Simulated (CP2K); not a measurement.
**PbO (Litharge): band structure with revPBE**

The system is PbO (Litharge).

```
CELL_PARAMETERS angstrom
3.99000 0.00000 0.00000
0.00000 3.99000 0.00000
0.00000 0.00000 5.01000
ATOMIC_POSITIONS crystal
Pb 0.50000 0.00000 0.76000
Pb 0.00000 0.50000 0.24000
O 0.50000 0.50000 0.00000
O 0.00000 0.00000 0.00000
```

* Program: CP2K 2026.2
* Task: band structure
* Functional: revPBE
* Potentials or basis: POTENTIAL_UZH Pb GTH-PBE-q4, O GTH-PBE-q6; TZVP-MOLOPT-PBE-GTH basis
* Density cutoff: 11565 eV
* k mesh: 7 × 7 × 6
* Occupations: fermi-dirac, width 0.05 eV
* Spin: no spin polarisation
* SCF solver: diagonalisation with k points
* Quickstep method: GPW
* EPS_DEFAULT: 1.0E-9
* EPS_SCF: 1.0E-6
* MAX_SCF: 100
* SCF_GUESS: ATOMIC
* k points reduced by the point group: yes
* Mesh centred on Gamma: yes
* CHOLESKY: OFF
* EPS_EIGVAL: 1.0E-7
* MIXING METHOD: BROYDEN_MIXING
* MIXING ALPHA: 0.4
* NBUFFER: 8
* NGRIDS: 5
* Basis sets: Pb TZVP-MOLOPT-PBE-GTH-q4, O TZVP-MOLOPT-PBE-GTH-q6
* Potentials: Pb GTH-PBE-q4 of POTENTIAL_UZH, O GTH-PBE-q6 of POTENTIAL_UZH
* ADDED_MOS: [14]
* Points a segment of the path (NPOINTS): 8
* Bands added on the path: 2
* REL_CUTOFF (Ry): 60 Ry
* MIXING BETA (1/bohr): 1.5 1/bohr
* CUTOFF of the grids: 850 Ry

| Property | Result |
| --- | --- |
| Pressure | 5.7 GPa |
| Largest force | 0.240 eV/Å |
| Band gap on the k mesh | 1.23 eV, indirect (least direct gap 2.24 eV) |
| Band gap along the path | 0.96 eV, indirect (least direct gap 1.95 eV) |
| Mulliken charges | Pb +1.20; O -1.20 e |
| Hirshfeld charges | Pb +0.37; O -0.37 e |

Forces in eV/Å, atoms in the order of the input:
```
Pb   0.000  0.000 -0.240
Pb   0.000  0.000  0.240
O    0.000  0.000  0.000
O    0.000  0.000  0.000
```

Stress tensor (GPa, compression positive):
```
6.46 0.00 0.00
0.00 6.46 0.00
0.00 0.00 4.27
```

Levels at the corners of the path, in eV from the valence-band top:
```
point  band 6  band 7  band 8  band 9  band 10  band 11  band 12  band 13  band 14  band 15
    Γ   -4.37   -1.81   -1.62   -1.62     0.00     2.48     5.53     5.53     5.76     6.84
    X   -3.27   -3.06   -3.06   -1.80    -1.80     3.44     3.44     6.73     6.73     6.79
    M   -3.43   -1.76   -1.76   -0.99    -0.99     0.96     0.96     5.42     5.42     8.02
    Γ   -4.37   -1.81   -1.62   -1.62     0.00     2.48     5.53     5.53     5.76     6.84
    Z   -4.22   -1.87   -1.65   -1.65    -1.06     2.20     3.92     3.92     4.29     8.83
    R   -3.77   -3.02   -3.02   -1.04    -1.04     3.09     3.09     6.36     6.36     7.63
    A   -3.94   -2.44   -2.44   -0.99    -0.99     3.30     3.30     4.81     4.81     5.95
    Z   -4.22   -1.87   -1.65   -1.65    -1.06     2.20     3.92     3.92     4.29     8.83
    X   -3.27   -3.06   -3.06   -1.80    -1.80     3.44     3.44     6.73     6.73     6.79
    R   -3.77   -3.02   -3.02   -1.04    -1.04     3.09     3.09     6.36     6.36     7.63
    M   -3.43   -1.76   -1.76   -0.99    -0.99     0.96     0.96     5.42     5.42     8.02
    A   -3.94   -2.44   -2.44   -0.99    -0.99     3.30     3.30     4.81     4.81     5.95
```

Run time: 13 s on 1 thread of AMD EPYC 9R45 96-Core Processor (Zen 5) (shared host), peak memory 0.55 GiB.

Caveat: Mulliken charges move with the basis; the potentials were made for another functional, which shifts forces and pressure; spin-orbit coupling is left out, which as a rule narrows the gap of such compounds by several tenths of an eV; the mesh misses the band edges, which the band path finds closer together; the basis of atomic orbitals isn't converged, which shifts pressures, moduli and gaps. As with any semilocal functional, this revPBE gap is likely too small.
